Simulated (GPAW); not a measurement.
The system is ScF3.

```
Sc F
1.0
     4.01245    0.00000    0.00000
     0.00000    4.01245    0.00000
     0.00000    0.00000    4.01245
Sc F
1 3
Cartesian
  0.0000 0.0000 0.0000
  0.0000 0.0000 2.0062
  0.0000 2.0062 0.0000
  2.0062 0.0000 0.0000
```

Base run:

* Program: GPAW 26.7.0
* Functional: WC
* Potentials or basis: PAW data sets generated in the run's folder for this functional
* Cutoff: 800 eV
* Basis: pw
* k mesh: 6 × 6 × 6
* Occupations: fermi-dirac, width 0.05 eV
* Spin: no spin polarisation

Its results: band gap on the k mesh 6.27 eV, indirect (least direct gap 6.80 eV); pressure -0.4 GPa.

Task: The run is repeated on the same cell with these changes: functional from WC to OLYP; band points from 80 to 100. What comes out?

Result: Band gap on the k mesh 6.40 eV, indirect (least direct gap 6.91 eV); pressure 5.2 GPa.

Wall times with 4 atoms in the input: WC band structure, 2.6 min; OLYP band structure, 4.2 min. They ran on one thread of Arm Neoverse V1. Each time covers all that its run computed. The hosts were shared with other jobs, which can slow a run.
